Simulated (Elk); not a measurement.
## Ca: Kohn–Sham core eigenvalues

```xyz
2
Lattice="1.9713 -3.3955 0.0000 1.9713 3.3955 0.0000 0.0000 0.0000 6.5091" Properties=species:S:1:pos:R:3 pbc="T T T"
Ca    1.9713   -2.2790    1.6273
Ca    1.9713    2.2790    4.8818
```

Atoms are numbered in the order listed.

Structure from Materials Project entry mp-132 (possibly hypothetical), not relaxed further.

Level of theory: DFT, PBE, all-electron APW+lo, Dirac cores, scalar-relativistic bands in Elk 11.2.3 with local patches.

Sampling and basis: a Γ-centred 9×9×5 k mesh, Fermi–Dirac smearing of 0.0544 eV, R·Kmax = 8 on the mean sphere radius, lmax = 10, no spin polarisation; local orbitals for empty d or f shells were added to the species files; no run of a second program bears this one out, and levels, gaps and moments can depend on Elk's basis and start.

Levels are Kohn–Sham eigenvalues in eV below the Fermi level. Cores are solved by the Dirac equation on point nuclei, without Breit or QED terms; the bands are scalar-relativistic. These are initial-state values: measured binding energies are usually larger (except deep s levels of the heaviest atoms), while splittings and shifts carry over better.

Problem. List the core levels of Ca1.

Solution. 1s 3943.9, 2s 409.18, 2p1/2 332.02, 2p3/2 328.33.

Problem. What are the spin–orbit splittings of the core shells of Ca1?

Solution. 2p 3.7 eV.

Timing: the Elk run behind this (2 atoms in its input) took 2.3 min (wall time) on one thread of Arm Neoverse V1. The command was `OMP_NUM_THREADS=1 elk`. The host was shared with other jobs.
